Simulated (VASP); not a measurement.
Runs of VASP 6.6.1 on RbCdF3. All rows change the cell; the cell of one of them follows. The structure is tetragonal, space group P4/mmm (No. 123). The conventional cell has a = 4.425 Å, b = 4.425 Å, c = 4.779 Å, α = 90.00°, β = 90.00°, γ = 90.00°. Rb (site symmetry 4/mmm) is surrounded by 12 F at 3.13 to 3.26 Å. Cd (site symmetry 4/mmm) has 6 F at 2.21 to 2.39 Å as nearest neighbours. F (site symmetry mmm) has 2 Cd at 2.21 Å as nearest neighbours. F (site symmetry 4/mmm) is surrounded by 2 Cd at 2.39 Å. The cell comes from a database or a generator and needn't be the stable form of this composition.

```tsv
cell	gap on the mesh (eV)	pressure (GPa)
strain +0.000 along x and y, +0.080 along z, atoms carried along	2.65	(b)
strain +0.080 along x and y, +0.000 along z, atoms carried along	2.60	(c)
strain -0.080 along x and y, -0.080 along z, atoms carried along	3.04	23.7
strain -0.080 along x and y, +0.080 along z, atoms carried along	2.35	(a)
```

Alike in all rows: task single point; level LDA; potentials or basis VASP PAW LDA potentials, release 64 (Rb_sv, Cd, F); no spin polarisation; k mesh 6 × 6 × 6; cutoff (eV) 520; smearing gaussian 0.05 eV.

Question: Estimate the missing entries.

Answer: (a) 6.4; (b) -6.7; (c) -9.0.

Caveats: so large a pressure means that the cell lies far from this level's equilibrium, or that cutoff or potentials fall short (some runs).

A k mesh can miss the band edges, and the runs leave out spin-orbit coupling on Cd, Rb.

Time and hardware: 4 timed runs behind this (LDA single point; inputs of 5 atoms) took 21 to 89 s of wall time each, on one MPI rank of Intel Xeon Platinum 8488C (Sapphire Rapids). Launch command: `mpirun -np 1 vasp_std > vasp.out`. The hosts were shared, so the times are rough.
